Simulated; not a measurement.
## Debugging a calculation of Ge₂Pt

Someone meant to compute Ge₂Pt with PBE, plane waves and PAW and wrote this input.

```yaml
crystal:
  lattice:
    - [5.779, 0.0, 0.0]
    - [0.0, 6.197, 0.0]
    - [0.0, 0.0, 2.914]
  atoms:
    - { symbol: Ge, position: [0.9824, 3.8731, 0.0] }
    - { symbol: Ge, position: [4.7966, 2.3239, 0.0] }
    - { symbol: Ge, position: [1.9071, 0.7746, 1.457] }
    - { symbol: Ge, position: [3.8719, 5.4224, 1.457] }
    - { symbol: Pt, position: [0.0, 0.0, 0.0] }
    - { symbol: Pt, position: [2.8895, 3.0985, 1.457] }
basis:
  ecutwfc: 420
kpoints:
  mp_grid: { grid: [4, 4, 8] }
hamiltonian:
  xc: pbe
scf:
  occupations: { method: gaussian, width: 0.1 }
  max_iter: 79
output:
  forces: true
  stress: true
  eigenvalues: true
```

Command:

```bash
dft run input.yaml --threads 1 --pin off --max-ram 2560MiB --backend cpu --events-out ev --progress --plain --runs-dir out
```

Output, shortened (HF is the Harris–Foulkes energy, dr2 the density residual in eV):

```text
Pseudopotential: Ge, paw, valence charge 14, recommended cutoff 420 eV (normal)
Pseudopotential: Pt, paw, valence charge 18, recommended cutoff 420 eV (normal)
Crystal: 6 atoms, lattice volume = 104.358 Å³
Basis set: ecut = 420 eV, 2031 PW (Γ), exchange–correlation on 80×90×40 points (8 copies of the dense FFT grid, shifted against one another)
Bands: 56, of which v1, the nominal top of the filled ones, is band 46 counted from 1 (45 counted from 0)
Symmetry: 1 space group operations
Space group: P1 (ITA 1), of the structure as read, at distance tolerance 4.7e-5 Å
k-points: 68 of 128 (time reversal used)
Initial density: superposition of atomic densities, corrected by the library's trained network
SCF iter   1: HF=-110500.927900 eV  Δρ=6.41e0  dr2=1.20e5
SCF iter   2: HF=-91146.919865 eV  Δρ=4.88e0  dr2=6.50e4
SCF iter   3: HF=-48370.617734 eV  Δρ=3.30e0  dr2=1.64e4
automatic band count: iteration 3 solves 55 bands in place of 56: the levels show a gap, and the empty bands left out lie too high to hold charge; the band table lists the bands solved (type scf.n_extra_bands for more)
SCF iter   4: HF=-44257.747200 eV  Δρ=1.90e0  dr2=4.45e3
automatic band count: iteration 4 solves 56 bands in place of 55: the levels no longer show a gap clear of their residuals, so the SCF keeps every band
   ...
SCF iter  18: HF=-41595.419634 eV  Δρ=5.42e-5  dr2=3.18e-6
SCF iter  19: HF=-41595.419634 eV  Δρ=1.56e-5  dr2=3.78e-7
SCF iter  20: F=-41595.419634 eV  HF=-41595.419634 eV  Δρ=5.84e-6  dr2=2.38e-8
SCF 1 converged in 20 iterations: F = -41595.419634 eV  dr2 = 2.38e-8
SCF converged after 20 iterations
Free energy (F): -41595.419634 eV
E sigma→0 (E₀):  -41595.416383 eV
Entropy (-TS):   -0.006502 eV (-1.084 meV/atom)
Fermi energy:    15.818673 eV
--- Forces (eV/Å), atoms counted from 1 ---
  atom   1  Ge  -302.31123497 -2562.27222164   -31.92038470
  atom   2  Ge   -27.76323351   -10.06673207   -29.60333371
  atom   3  Ge   -26.25495238   -53.64686687    28.96409946
  atom   4  Ge    18.04906802    39.11659487    25.58843633
  atom   5  Pt   405.24935871  2520.50869631   -57.36919565
  atom   6  Pt   -66.96884841    66.36065324    64.34041719
--- Stress (GPa, compression-positive) ---
      163.685106     352.952869     -57.624428
      352.952861    3444.463403      47.652584
      -57.624424      47.652600     750.081533
  P = ⅓ Tr σ = 1452.7433 GPa (14527.433 kbar)
```

Task: The run finished without an error. What is wrong all the same?

Result: The fault is Cartesian positions typed as fractional ones. The positions, taken modulo the cell, no longer form the crystal. The cure is fractional positions.

Mended input, as a difference (which also takes the mesh and iteration limit of the reference run):

```diff
 crystal:
   atoms:
-    - { symbol: Ge, position: [0.9824, 3.8731, 0.0] }
-    - { symbol: Ge, position: [4.7966, 2.3239, 0.0] }
-    - { symbol: Ge, position: [1.9071, 0.7746, 1.457] }
-    - { symbol: Ge, position: [3.8719, 5.4224, 1.457] }
+    - { symbol: Ge, position: [0.17, 0.625, 0.0] }
+    - { symbol: Ge, position: [0.83, 0.375, 0.0] }
+    - { symbol: Ge, position: [0.33, 0.125, 0.5] }
+    - { symbol: Ge, position: [0.67, 0.875, 0.5] }
-    - { symbol: Pt, position: [2.8895, 3.0985, 1.457] }
+    - { symbol: Pt, position: [0.5, 0.5, 0.5] }
 kpoints:
-  mp_grid: { grid: [4, 4, 8] }
+  mp_grid: { grid: [6, 6, 12] }
 scf:
-  max_iter: 79
```

With the mended input the run converges and gives a pressure of 6.47 GPa, a largest force of 0.350 eV/Å. The faulty run's energy lay 105 eV per atom higher.

Time of the mended run: 37 s on 1 thread of Intel(R) Xeon(R) Processor @ 2.70GHz, on a shared host, peak memory 0.69 GiB.